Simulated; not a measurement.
Bands of KMnP

```yaml
crystal:
  lattice:
    - [4.27500, 0.00000, 0.00000]
    - [0.00000, 4.27500, 0.00000]
    - [0.00000, 0.00000, 7.66800]
  atoms:
    - { symbol: K, position: [0.50000, 0.00000, 0.64400] }
    - { symbol: K, position: [0.00000, 0.50000, 0.35600] }
    - { symbol: Mn, position: [0.00000, 0.00000, 0.00000] }
    - { symbol: Mn, position: [0.50000, 0.50000, 0.00000] }
    - { symbol: P, position: [0.50000, 0.00000, 0.18800] }
    - { symbol: P, position: [0.00000, 0.50000, 0.81200] }
```

Atoms are numbered in the order listed.

The conventional cell has a = 4.275 Å, b = 4.275 Å, c = 7.668 Å, α = 90.00°, β = 90.00°, γ = 90.00°. K (atom 1) has 5 P at 3.29 to 3.50 Å and 4 Mn at 3.47 Å and 4 K at 3.74 Å as nearest neighbours. Around Mn (atom 3) lie 4 P at 2.58 Å. P (atom 5) has 4 Mn at 2.58 Å as nearest neighbours.

The cell is COD entry 9008331, as deposited and not checked against the literature; nothing was relaxed.

Runs of this kind can end on a higher state of the open shell or of the magnetic order, so this needn't be the ground state of the method.

Computed with an electronic-structure code, DFT, PBE, all-electron LAPW, scalar-relativistic.

The runs use a Γ-centred 8×8×5 k mesh, Fermi–Dirac smearing of 0.08 eV, basis error target 1 meV/atom, spin-polarised from start moments Mn3 4, Mn4 4 μB, ending with a cell moment of 8.50 μB.

Points in fractions of the reciprocal vectors of this cell: Γ (0, 0, 0), X (0, 0.5, 0), M (0.5, 0.5, 0), Z (0, 0, 0.5), R (0, 0.5, 0.5), A (0.5, 0.5, 0.5). The path joins them by straight lines in the order Γ–X–M–Γ–Z–R–A–Z–X; legs that retrace an earlier one aren't tabulated. Energies are in eV from the Fermi level.

Metal or insulator at this level of theory?

No gap opens: metallic or semimetallic.

Tabulate bands 44 to 50 of the spin-up channel, counted from the lowest band of the run, along the path.


```json
{"k (1/Å)": "0.00", "point": "Γ", "band 44": "-1.33", "band 45": "-1.27", "band 46": "-0.12", "band 47": "0.87", "band 48": "0.87", "band 49": "0.89", "band 50": "1.90"}
{"k (1/Å)": "0.18", "point": "", "band 44": "-1.65", "band 45": "-0.91", "band 46": "-0.09", "band 47": "0.12", "band 48": "0.80", "band 49": "1.49", "band 50": "2.17"}
{"k (1/Å)": "0.37", "point": "", "band 44": "-1.97", "band 45": "-0.52", "band 46": "-0.49", "band 47": "-0.10", "band 48": "0.63", "band 49": "2.11", "band 50": "2.55"}
{"k (1/Å)": "0.55", "point": "", "band 44": "-2.21", "band 45": "-0.75", "band 46": "-0.33", "band 47": "-0.16", "band 48": "0.40", "band 49": "2.56", "band 50": "2.84"}
{"k (1/Å)": "0.73", "point": "X", "band 44": "-2.35", "band 45": "-0.64", "band 46": "-0.64", "band 47": "0.14", "band 48": "0.14", "band 49": "2.77", "band 50": "2.77"}
{"k (1/Å)": "0.92", "point": "", "band 44": "-2.32", "band 45": "-0.76", "band 46": "-0.76", "band 47": "-0.14", "band 48": "-0.14", "band 49": "2.66", "band 50": "2.66"}
{"k (1/Å)": "1.10", "point": "", "band 44": "-2.20", "band 45": "-1.08", "band 46": "-1.08", "band 47": "-0.55", "band 48": "-0.55", "band 49": "2.41", "band 50": "2.41"}
{"k (1/Å)": "1.29", "point": "", "band 44": "-2.17", "band 45": "-1.43", "band 46": "-1.43", "band 47": "-0.88", "band 48": "-0.88", "band 49": "2.39", "band 50": "2.39"}
{"k (1/Å)": "1.47", "point": "M", "band 44": "-2.16", "band 45": "-1.68", "band 46": "-1.68", "band 47": "-1.01", "band 48": "-1.01", "band 49": "2.52", "band 50": "2.52"}
{"k (1/Å)": "1.73", "point": "", "band 44": "-2.18", "band 45": "-1.26", "band 46": "-1.14", "band 47": "-0.99", "band 48": "-0.67", "band 49": "2.15", "band 50": "2.57"}
{"k (1/Å)": "1.99", "point": "", "band 44": "-2.19", "band 45": "-0.96", "band 46": "-0.53", "band 47": "-0.40", "band 48": "-0.33", "band 49": "2.30", "band 50": "2.74"}
{"k (1/Å)": "2.25", "point": "", "band 44": "-1.67", "band 45": "-0.99", "band 46": "-0.08", "band 47": "0.06", "band 48": "0.31", "band 49": "1.89", "band 50": "2.48"}
{"k (1/Å)": "2.51", "point": "Γ", "band 44": "-1.33", "band 45": "-1.27", "band 46": "-0.12", "band 47": "0.87", "band 48": "0.87", "band 49": "0.89", "band 50": "1.90"}
{"k (1/Å)": "2.61", "point": "", "band 44": "-1.34", "band 45": "-1.27", "band 46": "-0.24", "band 47": "0.87", "band 48": "0.87", "band 49": "1.12", "band 50": "1.91"}
{"k (1/Å)": "2.71", "point": "", "band 44": "-1.35", "band 45": "-1.27", "band 46": "-0.42", "band 47": "0.88", "band 48": "0.88", "band 49": "1.63", "band 50": "1.92"}
{"k (1/Å)": "2.82", "point": "", "band 44": "-1.36", "band 45": "-1.27", "band 46": "-0.54", "band 47": "0.89", "band 48": "0.89", "band 49": "1.94", "band 50": "2.20"}
{"k (1/Å)": "2.92", "point": "Z", "band 44": "-1.36", "band 45": "-1.27", "band 46": "-0.57", "band 47": "0.89", "band 48": "0.89", "band 49": "1.95", "band 50": "2.52"}
{"k (1/Å)": "3.10", "point": "", "band 44": "-1.66", "band 45": "-0.94", "band 46": "-0.45", "band 47": "0.37", "band 48": "0.82", "band 49": "2.32", "band 50": "2.56"}
{"k (1/Å)": "3.29", "point": "", "band 44": "-1.97", "band 45": "-0.56", "band 46": "-0.20", "band 47": "-0.19", "band 48": "0.64", "band 49": "2.10", "band 50": "2.63"}
{"k (1/Å)": "3.47", "point": "", "band 44": "-2.25", "band 45": "-0.39", "band 46": "-0.21", "band 47": "-0.09", "band 48": "0.39", "band 49": "1.72", "band 50": "2.50"}
{"k (1/Å)": "3.65", "point": "R", "band 44": "-2.37", "band 45": "-0.27", "band 46": "-0.27", "band 47": "0.10", "band 48": "0.10", "band 49": "1.98", "band 50": "1.98"}
{"k (1/Å)": "3.84", "point": "", "band 44": "-2.33", "band 45": "-0.50", "band 46": "-0.50", "band 47": "-0.13", "band 48": "-0.13", "band 49": "2.13", "band 50": "2.13"}
{"k (1/Å)": "4.02", "point": "", "band 44": "-2.23", "band 45": "-0.97", "band 46": "-0.97", "band 47": "-0.53", "band 48": "-0.53", "band 49": "2.45", "band 50": "2.45"}
{"k (1/Å)": "4.20", "point": "", "band 44": "-2.19", "band 45": "-1.39", "band 46": "-1.39", "band 47": "-0.89", "band 48": "-0.89", "band 49": "2.77", "band 50": "2.77"}
{"k (1/Å)": "4.39", "point": "A", "band 44": "-2.16", "band 45": "-1.65", "band 46": "-1.65", "band 47": "-1.01", "band 48": "-1.01", "band 49": "2.89", "band 50": "2.89"}
{"k (1/Å)": "4.65", "point": "", "band 44": "-2.18", "band 45": "-1.24", "band 46": "-1.09", "band 47": "-0.99", "band 48": "-0.66", "band 49": "2.48", "band 50": "2.98"}
{"k (1/Å)": "4.91", "point": "", "band 44": "-2.19", "band 45": "-0.96", "band 46": "-0.55", "band 47": "-0.38", "band 48": "-0.09", "band 49": "2.09", "band 50": "3.23"}
{"k (1/Å)": "5.17", "point": "", "band 44": "-1.67", "band 45": "-1.00", "band 46": "-0.37", "band 47": "0.25", "band 48": "0.46", "band 49": "2.62", "band 50": "2.77"}
{"k (1/Å)": "5.43", "point": "Z", "band 44": "-1.36", "band 45": "-1.27", "band 46": "-0.57", "band 47": "0.89", "band 48": "0.89", "band 49": "1.95", "band 50": "2.52"}
{"k (1/Å)": "5.64", "point": "", "band 44": "-1.66", "band 45": "-0.93", "band 46": "-0.43", "band 47": "0.37", "band 48": "0.82", "band 49": "2.20", "band 50": "2.42"}
{"k (1/Å)": "5.85", "point": "", "band 44": "-1.97", "band 45": "-0.54", "band 46": "-0.45", "band 47": "-0.02", "band 48": "0.64", "band 49": "1.97", "band 50": "2.72"}
{"k (1/Å)": "6.06", "point": "", "band 44": "-2.22", "band 45": "-0.71", "band 46": "-0.28", "band 47": "-0.17", "band 48": "0.40", "band 49": "2.29", "band 50": "3.00"}
{"k (1/Å)": "6.27", "point": "X", "band 44": "-2.35", "band 45": "-0.64", "band 46": "-0.64", "band 47": "0.14", "band 48": "0.14", "band 49": "2.77", "band 50": "2.77"}
```

Timing: the run behind this (6 atoms in its input) needed 2.1 min of wall time on 2 threads (processor not recorded). The program was a development build.
